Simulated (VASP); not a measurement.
# TiSi (Amm2) in VASP: notebook

Runs on TiSi. Level: PBEsol+U. Tasks: single point.

Program: VASP 6.6.1. These are calculated values, not measurements. Logs are shortened: lines on timing, memory, paths and dates and some standing lists are left out, and cuts for length are marked.

## (1) The structure

Symmetry: Amm2, No. 38, orthorhombic system. Conventional cell: a = 3.799 Å, b = 3.613 Å, c = 4.279 Å, α = 90.00°, β = 90.00°, γ = 90.00°. Ti (site symmetry mm2) is surrounded by 8 Si at 2.62 to 2.90 Å and 4 Ti at 2.80 Å. Around Si (site symmetry mm2) lie 8 Ti at 2.62 to 2.90 Å and 4 Si at 2.80 Å.

The cell comes from a database or a generator and needn't be the stable form of this composition.

## (2) Single point, PBEsol+U

INCAR reads:

```
SYSTEM = TiSi
  ALGO = Fast
  EDIFF = 1E-6
  ENCUT = 520
  GGA = PS
  ISIF = 2
  ISMEAR = -1
  LASPH = .TRUE.
  LCHARG = .FALSE.
  LDAU = .TRUE.
  LDAUJ = 0 0
  LDAUL = 2 -1
  LDAUPRINT = 1
  LDAUTYPE = 2
  LDAUU = 2 0
  LMAXMIX = 4
  LREAL = .FALSE.
  LWAVE = .FALSE.
  NELM = 100
  PREC = Accurate
  SIGMA = 0.05
```

KPOINTS reads:

```
k-points
0
G
  7 10 10
  0 0 0
```

POSCAR reads:

```
TiSi
1.0
    3.7989490000      0.0000000000      0.0000000000
    0.0000000000      1.8066970000      2.1394810000
    0.0000000000     -1.8066970000      2.1394810000
Ti Si
1 1
Direct
    0.0000000000      0.0448360000      0.0448360000
    0.5000000000      0.5566640000      0.5566640000
```

Potentials or basis: VASP PAW PBE potentials, release 64 (Ti_sv, Si).

The run is started by

```sh
> cat potpaw_PBE.64/Ti_sv/POTCAR potpaw_PBE.64/Si/POTCAR > POTCAR
> mpirun -np 1 vasp_std > vasp.out
```

OUTCAR:

```text
SYSTEM = TiSi
   EDIFF = 1E-6
   ENCUT = 520
   GGA = PS
   ISIF = 2
   ISMEAR = -1
   LASPH = .TRUE.
   LREAL = .FALSE.
   NELM = 100
   PREC = Accurate

 ion  position               nearest neighbor table
   1  0.000  0.045  0.045-   2 2.62   2 2.62   2 2.62   2 2.62   2 2.82   2 2.82   2 2.90   2 2.90

   2  0.500  0.557  0.557-   1 2.62   1 2.62   1 2.62   1 2.62   1 2.82   1 2.82   1 2.90   1 2.90

  LATTYP: Found a base centered orthorhombic cell.
 ALAT       =     3.6133940000
 B/A-ratio  =     1.1841946934
 C/A-ratio  =     1.0513519976

  Lattice vectors:

 A1 = (   0.0000000000,   1.8066970000,  -2.1394810000)
 A2 = (   0.0000000000,   1.8066970000,   2.1394810000)
 A3 = (   3.7989490000,   0.0000000000,   0.0000000000)

Analysis of symmetry for initial positions (statically):
=====================================================================
 Subroutine PRICEL returns:
 Original cell was already a primitive cell.

 Routine SETGRP: Setting up the symmetry group for a
 base centered orthorhombic supercell.

 Subroutine GETGRP returns: Found  4 space group operations
 (whereof  4 operations were pure point group operations)
 out of a pool of  8 trial point group operations.

The static configuration has the point symmetry C_2v.

Analysis of symmetry for dynamics (positions and initial velocities):
=====================================================================
 Subroutine PRICEL returns:
 Original cell was already a primitive cell.

 Routine SETGRP: Setting up the symmetry group for a
 base centered orthorhombic supercell.

 Subroutine GETGRP returns: Found  4 space group operations
 (whereof  4 operations were pure point group operations)
 out of a pool of  8 trial point group operations.

The dynamic configuration has the point symmetry C_2v.

 Subroutine INISYM returns: Found  4 space group operations
 (whereof  4 operations are pure point group operations),
 and found     1 'primitive' translations

----------------------------------------------------------------------------------------

[... 152 lines left out ...]
  0.0000  0.0000 -0.0455  0.0000  0.1497

 occupancies and eigenvectors

  o =  0.1125  v =  0.0000  0.0000 -0.6331  0.0000 -0.7740  0.0000  0.0000  0.0000  0.0000  0.0000      0.0000  0.0000  0.0000  0.0000  0.0000  0.0000  0.0000  0.0000  0.0000  0.0000
  o =  0.1125  v =  0.0000  0.0000  0.0000  0.0000  0.0000  0.0000  0.0000 -0.6331  0.0000 -0.7740      0.0000  0.0000  0.0000  0.0000  0.0000  0.0000  0.0000  0.0000  0.0000  0.0000
  o =  0.1385  v =  0.0000  0.0000  0.0000  1.0000  0.0000  0.0000  0.0000  0.0000  0.0000  0.0000      0.0000  0.0000  0.0000  0.0000  0.0000  0.0000  0.0000  0.0000  0.0000  0.0000
  o =  0.1385  v =  0.0000  0.0000  0.0000  0.0000  0.0000  0.0000  0.0000  0.0000  1.0000  0.0000      0.0000  0.0000  0.0000  0.0000  0.0000  0.0000  0.0000  0.0000  0.0000  0.0000
  o =  0.2053  v =  0.0000  0.0000 -0.7740  0.0000  0.6331  0.0000  0.0000  0.0000  0.0000  0.0000      0.0000  0.0000  0.0000  0.0000  0.0000  0.0000  0.0000  0.0000  0.0000  0.0000
  o =  0.2053  v =  0.0000  0.0000  0.0000  0.0000  0.0000  0.0000  0.0000 -0.7740  0.0000  0.6331      0.0000  0.0000  0.0000  0.0000  0.0000  0.0000  0.0000  0.0000  0.0000  0.0000
  o =  0.2072  v =  0.0000  0.0000  0.0000  0.0000  0.0000  1.0000  0.0000  0.0000  0.0000  0.0000      0.0000  0.0000  0.0000  0.0000  0.0000  0.0000  0.0000  0.0000  0.0000  0.0000
  o =  0.2072  v =  1.0000  0.0000  0.0000  0.0000  0.0000  0.0000  0.0000  0.0000  0.0000  0.0000      0.0000  0.0000  0.0000  0.0000  0.0000  0.0000  0.0000  0.0000  0.0000  0.0000
  o =  0.3347  v =  0.0000  1.0000  0.0000  0.0000  0.0000  0.0000  0.0000  0.0000  0.0000  0.0000      0.0000  0.0000  0.0000  0.0000  0.0000  0.0000  0.0000  0.0000  0.0000  0.0000
  o =  0.3347  v =  0.0000  0.0000  0.0000  0.0000  0.0000  0.0000  1.0000  0.0000  0.0000  0.0000      0.0000  0.0000  0.0000  0.0000  0.0000  0.0000  0.0000  0.0000  0.0000  0.0000

 number of electron      16.0000003 magnetization

 Free energy of the ion-electron system (eV)
  ---------------------------------------------------
  ext. energy  EPLUGINS =         0.00000000
  ---------------------------------------------------
  free energy    TOTEN  =       -13.75083315 eV

  energy without entropy =      -13.74346781  energy(sigma->0) =      -13.74715048

 E-fermi :  10.1071     XC(G=0): -11.8267

 val. band max:       10.1016022833   @ k =   0.0000   0.4000   0.2000
 cond. band min:      10.1524787645   @ k =   0.2857   0.2000   0.2000
 fundamental gap:      0.0508764812
 Fermi energy:        10.1071486325

 k-point     1 :       0.0000    0.0000    0.0000
  band No.  band energies     occupation
      1     -46.8621      2.00000
      2     -23.3749      2.00000
      3     -22.9342      2.00000
      4     -22.8299      2.00000
      5      -1.6382      2.00000
      6       7.7288      2.00000
      7       8.3968      2.00000
      8       8.9491      2.00000
      9      11.8400      0.00000
     10      12.6754      0.00000
     11      13.1824      0.00000
     12      15.1756      0.00000
[... 331 lines left out ...]
 k-point    24 :       0.4286    0.5000    0.0000
  band No.  band energies     occupation
      1     -46.7934      2.00000
      2     -23.4097      2.00000
      3     -23.3358      2.00000
      4     -22.8454      2.00000
      5       2.2526      2.00000
      6       5.1649      2.00000
      7       7.3742      2.00000
      8       8.3843      2.00000
      9      11.6280      0.00000
     10      12.0842      0.00000
     11      12.2293      0.00000
     12      13.5982      0.00000

 [... further k-points ...]
[... 5 lines left out ...]
  --------------------------------------------------------------------------------------
  -------------------------------------------------------------------------------------
  Total       -0.1010214     -0.1299322     -0.3901825      0.0000000      0.0000000      0.0000000
  in kB       -5.5110815     -7.0882692    -21.2858559      0.0000000      0.0000000      0.0000000
  external PRESSURE =     -11.2950689 kB  Pullay stress =       0.0000000 kB

 VOLUME and BASIS-vectors are now :
 -----------------------------------------------------------------------------
  energy-cutoff  :      520.00
  volume of cell :       29.37
      direct lattice vectors                 reciprocal lattice vectors
     3.798949000  0.000000000  0.000000000     0.263230699  0.000000000  0.000000000
     0.000000000  1.806697000  2.139481000     0.000000000  0.276748121  0.233701538
     0.000000000 -1.806697000  2.139481000     0.000000000 -0.276748121  0.233701538

 POSITION                                       TOTAL-FORCE (eV/Angst)
 -----------------------------------------------------------------------------------
      0.00000      0.00000      0.19185         0.000000      0.000000      0.049629
      1.89947      0.00000      2.38194         0.000000      0.000000     -0.049629
 -----------------------------------------------------------------------------------
    total drift:                               -0.000000      0.000000      0.000005

  FREE ENERGIE OF THE ION-ELECTRON SYSTEM (eV)
  ---------------------------------------------------
  free  energy   TOTEN  =       -13.7508331466 eV

  energy  without entropy=      -13.7434678126  energy(sigma->0) =      -13.74715048
```

OSZICAR:

```text
N       E                     dE             d eps       ncg     rms          rms(c)
DAV:   1     0.965665157998E+02    0.96567E+02   -0.75541E+03  2976   0.145E+03
DAV:   2    -0.752605874143E+01   -0.10409E+03   -0.99773E+02  2996   0.350E+02
DAV:   3    -0.154624397319E+02   -0.79364E+01   -0.76055E+01  5092   0.814E+01
[... 26 lines left out ...]
RMM:  30    -0.137508293504E+02   -0.11366E-05   -0.15155E-05  2608   0.138E-02    0.291E-02
RMM:  31    -0.137508305927E+02   -0.12423E-05   -0.14864E-05  2571   0.130E-02    0.292E-02
RMM:  32    -0.137508314139E+02   -0.82118E-06   -0.10077E-05  2475   0.122E-02    0.291E-02
RMM:  33    -0.137508323808E+02   -0.96685E-06   -0.10170E-05  2759   0.124E-02    0.285E-02
RMM:  34    -0.137508331466E+02   -0.76587E-06   -0.72272E-06  2779   0.117E-02
   1 F= -.13750833E+02 E0= -.13747150E+02  d E =-.736533E-02
```

stdout:

```text
POSCAR found type information on POSCAR TiSi
 POSCAR found :  2 types and       2 ions
 scaLAPACK will be used
 -----------------------------------------------------------------------------
|                                                                             |
|                                                                             |
|     You enforced a specific xc type in the INCAR file but a different       |
|     I HOPE YOU KNOW WHAT YOU ARE DOING!                                     |
|                                                                             |
 -----------------------------------------------------------------------------

 LDA part: xc-table for (Slater+PW92), standard interpolation
 POSCAR, INCAR and KPOINTS ok, starting setup
 FFT: planning ... GRIDC
 FFT: planning ... GRID_SOFT
 FFT: planning ... GRID
 WAVECAR not read
 entering main loop
WARNING in EDDRMM: call to ZHEGV failed, returncode =   8  4     10
WARNING in EDDRMM: call to ZHEGV failed, returncode =   8  4     12
WARNING in EDDRMM: call to ZHEGV failed, returncode =   8  4     11
WARNING in EDDRMM: call to ZHEGV failed, returncode =   6  3     12
```

Wall time 90 s (1 thread of Intel Xeon Platinum 8488C (Sapphire Rapids), shared host); peak memory 0.17 GiB.

Results:

- Free energy: -13.7508 eV
- Pressure: -1.1 GPa
- Largest force: 0.050 eV/Å
- Band gap on the k mesh: none (metal or under the smearing width)

Forces in eV/Å, atoms in the order of the input:
```
Ti   0.000  0.000  0.050
Si   0.000  0.000 -0.050
```

Eigenvalues of the final occupation matrices:
| site | spin | trace | eigenvalues |
| --- | --- | --- | --- |
| site 1 d | 1 | 1.00 | 0.11 0.14 0.21 0.21 0.33 |
| site 1 d | 2 | 1.00 | 0.11 0.14 0.21 0.21 0.33 |

Caveat: the PAW data sets were made with another functional, which shifts forces and pressure a little; U without spin polarisation on a metal has little footing; the U is typed as a test and isn't derived for this compound.

## (3) Single point, PBEsol+U

Edit INCAR of step 2 so:

```diff
@@ -14,3 +14,3 @@
   LDAUTYPE = 2
-  LDAUU = 2 0
+  LDAUU = 3 0
   LMAXMIX = 4
```

KPOINTS is that of step 2.

POSCAR is that of step 2.

Potentials or basis: VASP PAW PBE potentials, release 64 (Ti_sv, Si).

The run is started by

```sh
> cat potpaw_PBE.64/Ti_sv/POTCAR potpaw_PBE.64/Si/POTCAR > POTCAR
> mpirun -np 1 vasp_std > vasp.out
```

OUTCAR:

```text
SYSTEM = TiSi
   EDIFF = 1E-6
   ENCUT = 520
   GGA = PS
   ISIF = 2
   ISMEAR = -1
   LASPH = .TRUE.
   LREAL = .FALSE.
   NELM = 100
   PREC = Accurate

 ion  position               nearest neighbor table
   1  0.000  0.045  0.045-   2 2.62   2 2.62   2 2.62   2 2.62   2 2.82   2 2.82   2 2.90   2 2.90

   2  0.500  0.557  0.557-   1 2.62   1 2.62   1 2.62   1 2.62   1 2.82   1 2.82   1 2.90   1 2.90

  LATTYP: Found a base centered orthorhombic cell.
 ALAT       =     3.6133940000
 B/A-ratio  =     1.1841946934
 C/A-ratio  =     1.0513519976

  Lattice vectors:

 A1 = (   0.0000000000,   1.8066970000,  -2.1394810000)
 A2 = (   0.0000000000,   1.8066970000,   2.1394810000)
 A3 = (   3.7989490000,   0.0000000000,   0.0000000000)

Analysis of symmetry for initial positions (statically):
=====================================================================
 Subroutine PRICEL returns:
 Original cell was already a primitive cell.

 Routine SETGRP: Setting up the symmetry group for a
 base centered orthorhombic supercell.

 Subroutine GETGRP returns: Found  4 space group operations
 (whereof  4 operations were pure point group operations)
 out of a pool of  8 trial point group operations.

The static configuration has the point symmetry C_2v.

Analysis of symmetry for dynamics (positions and initial velocities):
=====================================================================
 Subroutine PRICEL returns:
 Original cell was already a primitive cell.

 Routine SETGRP: Setting up the symmetry group for a
 base centered orthorhombic supercell.

 Subroutine GETGRP returns: Found  4 space group operations
 (whereof  4 operations were pure point group operations)
 out of a pool of  8 trial point group operations.

The dynamic configuration has the point symmetry C_2v.

[... 168 lines left out ...]
  o =  0.2020  v =  0.0000  0.0000  0.0000  0.0000  0.0000  1.0000  0.0000  0.0000  0.0000  0.0000      0.0000  0.0000  0.0000  0.0000  0.0000  0.0000  0.0000  0.0000  0.0000  0.0000
  o =  0.2020  v =  1.0000  0.0000  0.0000  0.0000  0.0000  0.0000  0.0000  0.0000  0.0000  0.0000      0.0000  0.0000  0.0000  0.0000  0.0000  0.0000  0.0000  0.0000  0.0000  0.0000
  o =  0.3412  v =  0.0000  1.0000  0.0000  0.0000  0.0000  0.0000  0.0000  0.0000  0.0000  0.0000      0.0000  0.0000  0.0000  0.0000  0.0000  0.0000  0.0000  0.0000  0.0000  0.0000
  o =  0.3412  v =  0.0000  0.0000  0.0000  0.0000  0.0000  0.0000  1.0000  0.0000  0.0000  0.0000      0.0000  0.0000  0.0000  0.0000  0.0000  0.0000  0.0000  0.0000  0.0000  0.0000

 number of electron      16.0000003 magnetization

 Free energy of the ion-electron system (eV)
  ---------------------------------------------------
  ext. energy  EPLUGINS =         0.00000000
  ---------------------------------------------------
  free energy    TOTEN  =       -12.98882895 eV

  energy without entropy =      -12.98160626  energy(sigma->0) =      -12.98521761

 E-fermi :  10.2091     XC(G=0): -11.8310

 val. band max:       10.1738644412   @ k =   0.1429  -0.4000   0.4000
 cond. band min:      10.2228508879   @ k =   0.0000   0.4000   0.4000
 fundamental gap:      0.0489864467
 Fermi energy:        10.2091359006

 k-point     1 :       0.0000    0.0000    0.0000
  band No.  band energies     occupation
      1     -47.0294      2.00000
      2     -23.5458      2.00000
      3     -23.0842      2.00000
      4     -22.9855      2.00000
      5      -1.6124      2.00000
      6       7.8123      2.00000
      7       8.4092      2.00000
      8       8.9682      2.00000
      9      11.9859      0.00000
     10      12.8875      0.00000
     11      13.4162      0.00000
     12      15.2101      0.00000
[... 331 lines left out ...]
 k-point    24 :       0.4286    0.5000    0.0000
  band No.  band energies     occupation
      1     -46.9613      2.00000
      2     -23.5579      2.00000
      3     -23.5070      2.00000
      4     -22.9987      2.00000
      5       2.3181      2.00000
      6       5.1911      2.00000
      7       7.3795      2.00000
      8       8.3983      2.00000
      9      11.7454      0.00000
     10      12.2642      0.00000
     11      12.4623      0.00000
     12      13.7465      0.00000

 [... further k-points ...]
[... 5 lines left out ...]
  --------------------------------------------------------------------------------------
  -------------------------------------------------------------------------------------
  Total        0.2334677      0.2152902     -0.0764603      0.0000000      0.0000000      0.0000000
  in kB       12.7364995     11.7448563     -4.1711831      0.0000000      0.0000000      0.0000000
  external PRESSURE =       6.7700576 kB  Pullay stress =       0.0000000 kB

 VOLUME and BASIS-vectors are now :
 -----------------------------------------------------------------------------
  energy-cutoff  :      520.00
  volume of cell :       29.37
      direct lattice vectors                 reciprocal lattice vectors
     3.798949000  0.000000000  0.000000000     0.263230699  0.000000000  0.000000000
     0.000000000  1.806697000  2.139481000     0.000000000  0.276748121  0.233701538
     0.000000000 -1.806697000  2.139481000     0.000000000 -0.276748121  0.233701538

 POSITION                                       TOTAL-FORCE (eV/Angst)
 -----------------------------------------------------------------------------------
      0.00000      0.00000      0.19185         0.000000      0.000000      0.053040
      1.89947      0.00000      2.38194         0.000000      0.000000     -0.053040
 -----------------------------------------------------------------------------------
    total drift:                               -0.000000      0.000000     -0.000092

  FREE ENERGIE OF THE ION-ELECTRON SYSTEM (eV)
  ---------------------------------------------------
  free  energy   TOTEN  =       -12.9888289546 eV

  energy  without entropy=      -12.9816062633  energy(sigma->0) =      -12.98521761
```

OSZICAR:

```text
N       E                     dE             d eps       ncg     rms          rms(c)
DAV:   1     0.972159509638E+02    0.97216E+02   -0.75516E+03  2976   0.145E+03
DAV:   2    -0.686567256313E+01   -0.10408E+03   -0.99769E+02  2996   0.350E+02
DAV:   3    -0.148551924297E+02   -0.79895E+01   -0.76525E+01  5104   0.815E+01
[... 24 lines left out ...]
RMM:  28    -0.129888240726E+02   -0.17644E-05   -0.20501E-05  3124   0.177E-02    0.148E-03
RMM:  29    -0.129888259785E+02   -0.19059E-05   -0.21563E-05  2747   0.147E-02    0.127E-03
RMM:  30    -0.129888270539E+02   -0.10753E-05   -0.12987E-05  2545   0.132E-02    0.114E-03
RMM:  31    -0.129888282552E+02   -0.12013E-05   -0.13852E-05  2457   0.123E-02    0.873E-04
RMM:  32    -0.129888289546E+02   -0.69945E-06   -0.87933E-06  2462   0.116E-02
   1 F= -.12988829E+02 E0= -.12985218E+02  d E =-.722269E-02
```

Run time: 89 s. Hardware: 1 thread of Intel Xeon Platinum 8488C (Sapphire Rapids), shared host; peak memory 0.17 GiB.

What came out:

- Free energy: -12.9888 eV
- Pressure: 0.7 GPa
- Largest force: 0.053 eV/Å
- Band gap on the k mesh: none (metal or under the smearing width)

Forces in eV/Å, atoms in the order of the input:
```
Ti   0.000  0.000  0.053
Si   0.000  0.000 -0.053
```

Stress tensor (GPa, compression positive):
```
 1.27  0.00  0.00
 0.00  1.17  0.00
 0.00  0.00 -0.42
```

Levels at points of the mesh, in eV from the Fermi level:
```
           k point  band 4  band 5  band 6  band 7  band 8  band 9  band 10  band 11  band 12
(0.00, 0.00, 0.00)  -33.19  -11.82   -2.40   -1.80   -1.24    1.78     2.68     3.21     5.00
(0.00, 0.50, 0.00)  -33.21   -7.73   -6.44   -2.75   -0.90    2.06     2.57     4.58     5.03
(0.00, 0.50, 0.50)  -33.63   -5.84   -3.97   -1.51   -1.24   -0.64    -0.14     3.02     3.08
```

Eigenvalues of the final occupation matrices:
| site | spin | trace | eigenvalues |
| --- | --- | --- | --- |
| site 1 d | 1 | 0.98 | 0.11 0.13 0.20 0.20 0.34 |
| site 1 d | 2 | 0.98 | 0.11 0.13 0.20 0.20 0.34 |

Caveat: the PAW data sets were made with another functional, which shifts forces and pressure a little; U without spin polarisation on a metal has little footing; the U is typed as a test and isn't derived for this compound.
